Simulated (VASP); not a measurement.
Here is a VASP 6.6.1 calculation.

Contents of INCAR:

```
ALGO     = Normal         # electronic algorithm
EDIFF    = 1E-7           # SCF threshold, eV
EDIFFG   = -0.002         # ionic threshold
ENCUT    = 520            # plane-wave cutoff, eV
GGA      = PS             # functional
IBRION   = 2              # ionic algorithm
ISIF     = 3              # what is computed and relaxed
ISMEAR   = 0              # smearing method
LASPH    = T              # aspherical terms in the spheres
LCHARG   = F              # write CHGCAR
LREAL    = F              # projectors in reciprocal space
LWAVE    = F              # write WAVECAR
NELM     = 100            # most SCF steps
NSW      = 80             # ionic steps
PREC     = Accurate       # precision mode
SIGMA    = 0.02           # smearing width, eV
```

Contents of KPOINTS:

```
k-points
0
Gamma
  10 10 10
```

Contents of POSCAR:

```
SnAs
1.0
    0.0000000000      2.8405000000      2.8405000000
    2.8405000000      0.0000000000      2.8405000000
    2.8405000000      2.8405000000      0.0000000000
Sn As
1 1
Direct
    0.0000000000      0.0000000000      0.0000000000
    0.5000000000      0.5000000000      0.5000000000
```

Potentials or basis: VASP PAW PBE potentials, release 64 (Sn, As).

Run with:

```bash
$ cat potpaw_PBE.64/Sn/POTCAR potpaw_PBE.64/As/POTCAR > POTCAR
$ mpirun -np 1 vasp_std > vasp.out
```

Task: Estimate the relaxed volume.

Result: 23.36 Å³/atom.

Task: Predict the band gap on the k mesh.

Result: None (metal or under the smearing width).

Task: Estimate the space group after relaxing (to 0.05 Å).

Result: Fm-3m (No. 225).

The path:
| step | energy change (eV) | largest force (eV/Å) | pressure (GPa) | volume (Å³) |
| --- | --- | --- | --- | --- |
| 1 | 0.0000 | 0.0000 | 1.51 | 45.84 |
| 2 | -0.0025 | 0.0000 | -0.88 | 47.29 |
| 3 | -0.0041 | 0.0000 | 0.01 | 46.72 |

Caveat: the PAW data sets were made with another functional, which shifts forces and pressure a little. Zero-point motion and thermal expansion aren't in these numbers.

Run time: the PBEsol cell relaxation behind this (2 atoms in its input) needed 31 s (wall time) on one MPI rank of Intel Xeon Platinum 8375C (Ice Lake). The host was shared, so the time is rough.
